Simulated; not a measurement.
The cell is COD entry 9008792, as deposited and not checked against the literature; nothing was relaxed.

Below is the log of a run of the program.

```
Th: projections on atomic orbitals take those of the free atom 1s2 2s2 2p6 3s2 3p6 3d10 4s2 4p6 4d10 4f14 5s2 5p6 5d10 5f0 6s2 6p6 6d2 7s2, of charge +0.00 (hamiltonian.pseudopotentials.projection_atoms)
Te: projections on atomic orbitals take those of the free atom 1s2 2s2 2p6 3s2 3p6 3d10 4s2 4p6 4d10 5s2 5p4, of charge +0.00 (hamiltonian.pseudopotentials.projection_atoms)
LAPW: plane waves up to 6.634 Å⁻¹, error target 5.0e-4 eV per atom; small_component_spin mean_spin; Te in spheres of 1.663 Å, 24 of its electrons in bands, Dirac shells []; Th in spheres of 1.651 Å, 30 of its electrons in bands, Dirac shells []
Engine: dft
Pseudopotentials: kind: all_electron
Pseudopotential: Th, LAPW, valence charge 30, Koelling and Harmon's equation, gaussian nucleus
Pseudopotential: Te, LAPW, valence charge 24, Koelling and Harmon's equation, gaussian nucleus
Functional definition: PBE
  parameter kappa = 0.804
  parameter beta = 0.06672455060314922
  exchange = pbe_x(kappa = kappa, mu = beta*pi^2/3)
  correlation = pbe_c(beta = beta)
Crystal: 2 atoms, lattice volume = 56.050 Å³
Basis set: ecut = 167.68985679041668 eV, 257 PW (Γ), exchange–correlation at level 2
Bands: 33, of which v1, the nominal top of the filled ones, is band 27 counted from 1 (26 counted from 0)
Symmetry: 48 space group operations
Space group: Pm-3m (ITA 221), of the structure as read, at distance tolerance 3.8e-5 Å
k-points: 35 of 729
Non-local potential: Th, projectors of the file, none
Non-local potential: Te, projectors of the file, none
Initial density: superposition of atomic densities (chi_scale 0.1, normalization cell, long waves kept (reshape's long-wave potential 0.00 eV rms))
Initial wavefunctions: plane waves of lowest kinetic energy (no species holds an atomic orbital)
Functional: x = pbe(κ = 0.804, μ = 0.2195149727645171), c = pbe(β = 0.06672455060314922)
iter 1 solved again at ethr=1.48e-4 eV; its pass at ethr=1.00e-1 eV (dr2=7.98e-2 eV) is discarded
SCF iter   1: F=—  HF=-904189.399172 eV  |F-HF|=—  |Δ(HF+E_count)|=         —  Δρ=9.82e-3  dr2=7.99e-2  ethr=1.48e-4  ⟨swp⟩=3.0  Hψ=7770  notcnv=0
preconditioner: auto → Kerker (q_TF=auto, 2.711 Å⁻¹)  [metal: Δε(μ)=0.030 eV  Ē_g=10.985 eV  σ=0.050 eV  W_gap=0.15  n_scr=18 (ndim 8)  ℏωp=19.8 eV  f_vac=0.000  D(μ)=1.73/eV (n_scr^D=18)]
SCF iter   2: F=—  HF=-904189.337703 eV  |F-HF|=—  |Δ(HF+E_count)|=   6.15e-2  Δρ=6.81e-3  dr2=2.10e-2  ethr=1.48e-4  ⟨swp⟩=2.8  Hψ=3856  notcnv=0
SCF iter   3: F=—  HF=-904189.336885 eV  |F-HF|=—  |Δ(HF+E_count)|=   8.18e-4  Δρ=4.90e-3  dr2=1.10e-2  ethr=3.89e-5  ⟨swp⟩=2.0  Hψ=3695  notcnv=0
SCF iter   4: F=—  HF=-904189.340740 eV  |F-HF|=—  |Δ(HF+E_count)|=         —  Δρ=1.37e-3  dr2=1.23e-3  ethr=2.03e-5  ⟨swp⟩=2.0  Hψ=3687  notcnv=0
the basis was enlarged: its passes take 435.2 KiB over the memory plan, 1 of 1 planned eigensolver slots
SCF iter   5: F=—  HF=-904189.340988 eV  |F-HF|=—  |Δ(HF+E_count)|=   2.47e-4  Δρ=5.47e-4  dr2=2.11e-4  ethr=2.28e-6  ⟨swp⟩=2.0  Hψ=3688  notcnv=0
SCF iter   6: F=—  HF=-904189.341055 eV  |F-HF|=—  |Δ(HF+E_count)|=   6.79e-5  Δρ=1.73e-4  dr2=4.32e-5  ethr=3.90e-7  ⟨swp⟩=2.0  Hψ=3687  notcnv=0
SCF iter   7: F=—  HF=-904189.341042 eV  |F-HF|=—  |Δ(HF+E_count)|=   1.35e-5  Δρ=1.27e-4  dr2=2.60e-5  ethr=8.00e-8  ⟨swp⟩=2.0  Hψ=3687  notcnv=0
SCF iter   8: F=—  HF=-904189.341038 eV  |F-HF|=—  |Δ(HF+E_count)|=   3.98e-6  Δρ=4.91e-5  dr2=4.06e-6  ethr=4.81e-8  ⟨swp⟩=2.0  Hψ=3687  notcnv=0
iter 9 solved again at ethr=2.25e-10 eV; its pass at ethr=7.51e-9 eV (dr2=1.21e-7 eV) is discarded
SCF iter   9: F=—  HF=-904189.341037 eV  |F-HF|=—  |Δ(HF+E_count)|=   1.34e-6  Δρ=1.71e-5  dr2=1.21e-7  ethr=2.25e-10  ⟨swp⟩=2.0  Hψ=6045  notcnv=0
SCF iter  10: F=-904189.341037 eV  HF=-904189.341037 eV  |F-HF|=2.41e-8  |Δ(HF+E_count)|=   5.94e-8  Δρ=4.86e-6  dr2=2.41e-8  ethr=2.25e-10  ⟨swp⟩=2.9  Hψ=3739  notcnv=0
SCF 1 converged in 10 iterations: F = -904189.341037 eV  dr2 = 2.41e-8
NSCF: frozen V_eff on 57 k-points
SCF converged after 10 iterations
Free energy (F): -904189.341037 eV
Harris-Foulkes:  -904189.341037 eV  (|F-HF|=2.41e-8)
Internal energy: -904189.329065 eV  (E = F + TS)
E sigma→0 (E₀):  -904189.335051 eV
Entropy (-TS):   -0.011972 eV (-5.986 meV/atom)
Fermi energy:    20.000894 eV
--- Per-component energies (eV) ---
  E_band       = -3017.821509
  E_kinetic    = 1054143.884904
  E_xc         = -17231.830205
  E_electrostatic = -1941101.383764  (all electrons and nuclei)
  E_smearing   = -0.011972  (= −TS)
  E_closure    = 0.000000  (closes the sum)
  E_atoms      = -904176.818431  (free atoms, spherical and without spin; not in F)
  Σ components = -904189.341037   (vs F -904189.341037, Δ=0.00e0)
  Basis errors (estimates in eV, not in F): energy 1.9e-4 per atom: plane waves 1.7e-4 (8.6e-5 summed), levels above the bands 4.5e-19, relativity 1.4e-8, radial functions 1.8e-5, core shells 4.4e-8; eigenvalues (radial functions only) 8.0e-7; not estimated: angular momenta, meshes, grids; target (lapw.basis_error) 5.0e-4; muffin-tin radii Te 1.663 Å, Th 1.651 Å
--- Forces (eV/Å), atoms counted from 1 ---
  atom   1  Th    -0.00000000     0.00000000    -0.00000000
  atom   2  Te    -0.00000000     0.00000000     0.00000000
  max |Σ_I F_I| component: 3.22e-30 eV/Å
--- Stress (GPa, compression-positive) ---
        1.885350      -0.000000       0.000000
       -0.000000       1.885350       0.000000
        0.000000       0.000000       1.885350
  P = ⅓ Tr σ = 1.8854 GPa (18.854 kbar)
--- Band table (eV; the first three rows and the last of 35) ---
  k-point 0: bands = ["-256.2675", "-164.0529", "-164.0529", "-164.0529", "-140.1506", "-90.1913", "-90.1913", "-90.1913", "-64.6533", "-64.6533", "-64.6533", "-64.6131", "-64.6131", "-20.0928", "-17.5352", "-17.5352", "-17.5352", "-17.5310", "-17.5310", "2.2340", "2.2340", "2.2340", "6.8525", "17.8990", "17.8990", "18.0007", "18.0007", "18.0007", "21.3524", "21.3524", "21.3524", "21.6242", "21.8286"]
  k-point 1: bands = ["-256.2675", "-164.0529", "-164.0529", "-164.0529", "-140.1506", "-90.1913", "-90.1913", "-90.1913", "-64.6533", "-64.6533", "-64.6533", "-64.6131", "-64.6130", "-20.0887", "-17.5354", "-17.5354", "-17.5352", "-17.5310", "-17.5302", "2.0934", "2.2468", "2.2468", "7.0361", "16.8978", "17.8926", "17.8926", "17.9752", "18.6140", "21.2673", "21.3339", "21.3339", "21.7915", "22.1803"]
  k-point 2: bands = ["-256.2675", "-164.0529", "-164.0529", "-164.0529", "-140.1506", "-90.1913", "-90.1913", "-90.1913", "-64.6533", "-64.6533", "-64.6533", "-64.6131", "-64.6130", "-20.0783", "-17.5361", "-17.5361", "-17.5351", "-17.5310", "-17.5279", "1.7712", "2.2792", "2.2792", "7.4963", "15.5238", "17.6182", "17.6182", "18.1937", "19.5212", "21.0183", "21.3184", "21.3184", "21.7081", "22.3040"]
  k-point 34: bands = ["-256.2675", "-164.0529", "-164.0529", "-164.0529", "-140.1506", "-90.1913", "-90.1913", "-90.1913", "-64.6534", "-64.6534", "-64.6534", "-64.6127", "-64.6127", "-19.9946", "-17.5394", "-17.5394", "-17.5390", "-17.5198", "-17.5198", "1.7099", "1.7205", "1.7205", "8.7157", "14.2144", "14.2144", "14.4334", "21.3730", "21.4148", "21.4148", "22.0421", "22.0592", "22.0592", "22.1122"]
--- Löwdin populations: 2 sites ---
  site symbol       q [e]
     0     Th     90.1583
     1     Te     51.7744
  spilling = 0.000474 (of n_electrons = 142.000000)
```

The cell and starting positions:

```
CELL_PARAMETERS angstrom
3.82700 0.00000 0.00000
0.00000 3.82700 0.00000
0.00000 0.00000 3.82700
ATOMIC_POSITIONS crystal
Th 0.00000 0.00000 0.00000
Te 0.50000 0.50000 0.50000
```

Parts of the input that the log doesn't repeat:

```yaml
  band_path:
    path:
      - [0.0, 0.0, 0.0]
      - [0.0, 0.5, 0.0]
      - [0.5, 0.5, 0.0]
      - [0.0, 0.0, 0.0]
      - [0.5, 0.5, 0.5]
      - [0.0, 0.5, 0.0]
      - [0.5, 0.5, 0.5]
      - [0.5, 0.5, 0.0]
    npoints: 8
output:
  forces: true
  stress: true
  eigenvalues: true
  populations: true
  dos: { projected: true, de: 0.2, e_range: [-14, 8] }
```

**Question.** Write the input that produced this log.

**Answer.** 
```yaml
crystal:
  lattice:
    - [3.827, 0.0, 0.0]
    - [0.0, 3.827, 0.0]
    - [0.0, 0.0, 3.827]
  atoms:
    - { symbol: Th, position: [0.0, 0.0, 0.0] }
    - { symbol: Te, position: [0.5, 0.5, 0.5] }
kpoints:
  mp_grid: { grid: [9, 9, 9] }
  band_path:
    path:
      - [0.0, 0.0, 0.0]
      - [0.0, 0.5, 0.0]
      - [0.5, 0.5, 0.0]
      - [0.0, 0.0, 0.0]
      - [0.5, 0.5, 0.5]
      - [0.0, 0.5, 0.0]
      - [0.5, 0.5, 0.5]
      - [0.5, 0.5, 0.0]
    npoints: 8
scf:
  occupations: { method: fermi_dirac, width: 0.05 }
hamiltonian:
  xc: pbe
  pseudopotentials: { kind: all_electron, lapw: { basis_error: 0.0005 } }
output:
  forces: true
  stress: true
  eigenvalues: true
  populations: true
  dos: { projected: true, de: 0.2, e_range: [-14, 8] }
```
This is the input that was run; digits and keys that the log doesn't show could differ in an equivalent one.

The run behind this (2 atoms in its input) took 10 s (wall time) on one thread (processor not recorded). The program was a development build.
